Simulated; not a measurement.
# Notes on P$_{2}$Pd$_{3}$S$_{8}$

```
CELL_PARAMETERS angstrom
6.90949 0.00000 0.00000
-3.45475 5.98380 0.00000
0.00000 0.00000 7.31683
ATOMIC_POSITIONS crystal
Pd 0.50000 0.00000 0.00000
Pd 0.00000 0.50000 0.00000
Pd 0.50000 0.50000 0.00000
S 0.17400 0.82600 0.17700
S 0.17400 0.34800 0.17700
S 0.65200 0.82600 0.17700
S 0.82600 0.17400 0.82300
S 0.34800 0.17400 0.82300
S 0.82600 0.65200 0.82300
P 0.33330 0.66670 0.30000
P 0.66670 0.33330 0.70000
S 0.33330 0.66670 0.58000
S 0.66670 0.33330 0.42000
```

Level: PBE, no spin polarisation; 420 eV; 5×5×4 Γ-centred mesh; fermi-dirac occupations (width 0.1 eV); the program, fixed geometry.

Question: What is the character of the valence top and the conduction bottom?

Answer: Within 0.7 eV of the edges, the states project mainly on S p (73 %) and Pd d (21 %) below the gap and on S p (56 %) and Pd d (31 %) above it.

Question: Metal or insulator? Give the gap.

Answer: The gap is 1.03 eV, direct at the points sampled.

Question: Is it stable against the elements?

Answer: -0.27 eV an atom against the elements' usual phases (free molecules for gases, crystals otherwise, with no correction for O₂ or N₂), so it is bound against them; other compounds may still compete. Relaxing would lower it.

Question: Where is the largest force?

Answer: The largest is on P10 (and as large on other atoms): 3.76 eV/Å, components (0.00, 0.00, 3.76). It makes 0° with the line to a nearest neighbour, S12 at 2.05 Å, pointing towards it.

Origin: a database entry at a rescaled volume. Caveats: forces this large suggest misplaced atoms in the database entry; atoms or cell far from equilibrium.

Timing: the run behind this (13 atoms in its input) needed 65 s (wall time) on one thread (processor not recorded). The program was a development build.
